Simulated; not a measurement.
This script for cell relaxations under several functionals of CaF2, space group Fm-3m with the program through its Python package holds a mistake.

Script `caf2_lattice.py`:
```python
"""How the lattice of CaF2 depends on the functional."""

import dft as az
import numpy as np

params = {
    "ecut": 510,
    "kmesh": (8, 8, 8),
    "filling": "fixed",
    "force_tol": 0.01,
}

def edges_and_angles(cell):
    cell = np.asarray(cell)
    a, b, c = np.linalg.norm(cell, axis=1)
    cosines = cell[1] @ cell[2] / (b * c), cell[0] @ cell[2] / (a * c), cell[0] @ cell[1] / (a * b)
    return (a, b, c, *np.degrees(np.arccos(cosines)))


def main() -> None:
    caf2 = (
        az.Lattice.of((0.0, 2.731, 2.731), (2.731, 0.0, 2.731), (2.731, 2.731, 0.0))
        .atom("Ca", (0.0, 0.0, 0.0))
        .atom("F", (0.25, 0.25, 0.25))
        .atom("F", (0.75, 0.75, 0.75))
    )

    job = (
        caf2.calculation()
        .basis(params["ecut"])
        .kpoints(*params["kmesh"])
        .occupations(params["filling"])
        .relax(cell=True, force_tolerance=params["force_tol"], max_steps=30, fix_cell=["lengths"])
    )

    levels = [("pbe", "d4"), ("pbe", "none"), ("pbesol", "none")]
    print("level            a       b       c    alpha   beta  gamma  V/atom  steps")
    for name, dispersion in levels:
        seen = []
        run = job.functional(name, dispersion=dispersion).session().plan()
        result = run.execute(on_event=lambda e: seen.append(e) if e["event"] == "relax_step" else None)
        cell = result.lattice.cell_ang
        label = name if dispersion == "none" else f"{name}+{dispersion}"
        print("{:13s} {:7.4f} {:7.4f} {:7.4f} {:6.2f} {:6.2f} {:6.2f}".format(label, *edges_and_angles(cell)), f"{abs(np.linalg.det(cell)) / len(result.lattice.sites):7.3f} {len(seen):5d}")


if __name__ == "__main__":
    main()
```

Running `python caf2_lattice.py` prints:
```text
Traceback (most recent call last):
  File "caf2_lattice.py", line 48, in <module>
    main()
    ~~~~^^
  File "caf2_lattice.py", line 33, in main
    .relax(cell=True, force_tolerance=params["force_tol"], max_steps=30, fix_cell=["lengths"])
     ~~~~~^^^^^^^^^^^^^^^^^^^^^^^^^^^^^^^^^^^^^^^^^^^^^^^^^^^^^^^^^^^^^^^^^^^^^^^^^^^^^^^^^^^^
  ...
dft.errors.InputError: .relax(fix_cell[0]='lengths'): not one of a, b, c, alpha, beta, gamma, b/a, c/a, c/b, volume, angles, shape  [relax.cell.fix[]]
```
(Library frames cut from the traceback.)

What is wrong, and how is it mended?

The fault: unknown cell word. Mended:

```diff
--- before
+++ after
@@ -32,3 +32,3 @@
         .occupations(params["filling"])
-        .relax(cell=True, force_tolerance=params["force_tol"], max_steps=30, fix_cell=["lengths"])
+        .relax(cell=True, force_tolerance=params["force_tol"], max_steps=30)
     )
```

The mended script runs so:

```console
$ python caf2_lattice.py
level            a       b       c    alpha   beta  gamma  V/atom  steps
pbe+d4         3.8769  3.8769  3.8769  60.00  60.00  60.00  13.734     4
pbe            3.8967  3.8967  3.8967  60.00  60.00  60.00  13.946     4
pbesol         3.8327  3.8327  3.8327  60.00  60.00  60.00  13.270     4
```

What to keep in mind:
- Forces vanish by symmetry, so the ions can't move, and the end may be a saddle.
- Edges and angles are those of the cell as typed, here a primitive one, not of the conventional cell.
- The structure is a deposited one; some such entries were measured under pressure or heat, so a shift against it needn't be the functional's error alone.
- By the engine's processor time: 13 s on 1 thread of Intel(R) Xeon(R) Processor @ 2.30GHz, with other jobs on the host, peak memory 0.52 GiB.
